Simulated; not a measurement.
## NiS2 (Vaesite): the effect of fixed moment

Crystal: NiS2 (Vaesite).

```xyz
12
Lattice="5.6873 0.0000 0.0000 0.0000 5.6873 0.0000 0.0000 0.0000 5.6873" Properties=species:S:1:pos:R:3 pbc="T T T"
Ni    0.0000    2.8436    2.8436
Ni    2.8436    2.8436    0.0000
Ni    2.8436    0.0000    2.8436
Ni    0.0000    0.0000    0.0000
S     2.2493    0.5943    5.0930
S     0.5943    5.0930    2.2493
S     5.0930    2.2493    0.5943
S     3.4380    3.4380    3.4380
S     3.4380    5.0930    0.5943
S     5.0930    0.5943    3.4380
S     0.5943    3.4380    5.0930
S     2.2493    2.2493    2.2493
```

Alike in all runs:

| Property | Result |
| --- | --- |
| Program | unnamed code |
| Task | single point |
| Functional | PBE |
| Potentials or basis | built-in PAW |
| Cutoff | 420 eV (not typed: the program's choice for these potentials) |
| k mesh | 4 × 4 × 4 |
| Occupations | fermi-dirac, width 0.05 eV |

**Question.** One run gave: energy over the lowest run 3.0 meV/atom; pressure -2.0 GPa; largest force 0.37 eV/Å. Which fixed moment did it use?
A. 4
B. 6
C. 2
D. 3
E. 0

**Answer.** D.

| fixed moment | spin | starting moments | energy over the lowest run (meV/atom) | pressure (GPa) | largest force (eV/Å) |
| --- | --- | --- | --- | --- | --- |
| 0 | collinear spin, program default start | - | 2.4 | -2.6 | 0.39 |
| 1 | collinear spin, ferromagnetic start | [0.25, 0.25, 0.25, 0.25, 0.0, 0.0, 0.0, 0.0, 0.0, 0.0, 0.0, 0.0] μB | 1.2 | -2.5 | 0.38 |
| 2 | collinear spin, ferromagnetic start | [0.5, 0.5, 0.5, 0.5, 0.0, 0.0, 0.0, 0.0, 0.0, 0.0, 0.0, 0.0] μB | 0.0 | -2.3 | 0.34 |
| 3 | collinear spin, ferromagnetic start | [0.75, 0.75, 0.75, 0.75, 0.0, 0.0, 0.0, 0.0, 0.0, 0.0, 0.0, 0.0] μB | 3.0 | -2.0 | 0.37 |
| 4 | collinear spin, ferromagnetic start | [1.0, 1.0, 1.0, 1.0, 0.0, 0.0, 0.0, 0.0, 0.0, 0.0, 0.0, 0.0] μB | 10.2 | -1.5 | 0.39 |
| 5 | collinear spin, ferromagnetic start | [1.25, 1.25, 1.25, 1.25, 0.0, 0.0, 0.0, 0.0, 0.0, 0.0, 0.0, 0.0] μB | 21.8 | -0.9 | 0.44 |
| 6 | collinear spin, ferromagnetic start | [1.5, 1.5, 1.5, 1.5, 0.0, 0.0, 0.0, 0.0, 0.0, 0.0, 0.0, 0.0] μB | 34.3 | -0.2 | 0.48 |
| 8 | collinear spin, ferromagnetic start | [2.0, 2.0, 2.0, 2.0, 0.0, 0.0, 0.0, 0.0, 0.0, 0.0, 0.0, 0.0] μB | 81.2 | 1.4 | 0.58 |

Caveats: the total moment is fixed, so each spin has its own Fermi level; the thresholds are loose for stress.

Timing: 8 timed runs behind this (PBE single point; inputs of 12 atoms) took 4.2 to 9.5 s of wall time each (median 7.4 s), on 4 threads of Arm Neoverse V1. Launch command: `dft run input.yaml --threads 4 --pin off --max-ram 11264MiB --backend cpu --events-out ev --progress --plain --runs-dir out`. The hosts were shared with other jobs. The program was a development build.
